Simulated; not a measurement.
## Relaxing YSF

Theory: DFT PBE, scalar-relativistic, plane waves, PAW. Cutoff 420 eV, Γ-centred k mesh, Gaussian smearing, no spin polarisation in the final step.

A relaxed cell is given with its space group left out.

```
Y S F
1.0
     3.78784    0.00000    0.00000
     0.00000    3.78784    0.00000
     0.00000    0.00000    6.86994
Y S F
2 2 2
Cartesian
  0.0000 1.8939 1.5702
  1.8939 0.0000 5.2998
  0.0000 1.8939 4.4205
  1.8939 0.0000 2.4494
  0.0000 0.0000 0.0000
  1.8939 1.8939 0.0000
```

Formation energies are uncorrected and refer to the elements' standard structures at the same level (F₂ as a molecule).

**Question.** What space group does it have?

**Answer.** P4/nmm (No. 129). Conventional cell: a = 3.788 Å, c = 6.870 Å. Y has 4 F at 2.46 Å and 5 S at 2.82–2.85 Å; around S lie 5 Y at 2.82–2.85 Å, 4 F at 3.10 Å and 4 S at 3.33 Å (next S at 3.79 Å); F has 4 Y at 2.46 Å, 4 F at 2.68 Å and 4 S at 3.10 Å.

**Question.** What is its formation energy per atom?

**Answer.** -3.006 eV/atom.

**Question.** Is it a metal?

**Answer.** No, the gap on the 8×8×4 mesh is 1.33 eV.

The final run used a 8×8×4 mesh on its 6-atom cell and 0.02 eV smearing.

Cost: 2 runs of about 0.99 core-minutes in all, on Arm Neoverse V1 (shared hosts).